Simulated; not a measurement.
## In₃GaN₄: pressure against volume

In₃GaN₄, P3m1, a = 3.447 Å, c = 11.235 Å. The structure is a Materials Project entry; whether it is the stable form wasn't checked. The program: PBEsol, PAW, 420 eV, Γ-centred 12×12×4 mesh on 8 atoms, Gaussian smearing 0.10 eV; no spin polarisation. Shape and atoms are relaxed at each volume; pressure is positive in compression.

| V (Å³/atom) | P (GPa) |
| --- | --- |
| 13.582 | ? |
| 14.015 | 4.68 |
| 14.449 | 0.00 |
| 14.882 | -3.97 |
| 15.316 | -7.32 |

Q: Take V0 = 14.449 Å³/atom, fit the third-order Birch–Murnaghan form to the other rows, and predict the missing pressure.

A: With the Eulerian strain f = ½[(V0/V)^(2/3) − 1] and y = P/[3f(1 + 2f)^(5/2)], the form is the line y = B0 + 1.5 B0 (B0′ − 4) f. Rows (f, y): 0.01027, 144.4; -0.00975, 142.6; -0.01905, 141.1. Means f = -0.006177, y = 142.70; Σ(Δf)² = 0.0004490, ΣΔfΔy = 0.04891; the slope is their ratio. y = 143.4 + 108.9 f GPa, so B0 = 143.4 GPa and B0′ = 4 + 2 × (108.9)/(3 × 143.4) = 4.51. At V = 13.582, f = 0.02106, y = 145.69 and P = 10.21 GPa. The run gave 10.21 GPa, the same to the digits shown. The form still works here, 33 % of the fitted range beyond its end. Note that the gap is open there and closed in the run one row down.

Wall-clock times with 8 atoms in the input, where recorded: PBEsol fixed-volume relaxation (4 runs), 48 to 69 s each; PBEsol cell relaxation, 2 min. They ran on 2 threads of Intel Xeon Platinum 8488C (Sapphire Rapids). This isn't a like-for-like benchmark. The hosts were shared, so the times are rough. The program was a development build.
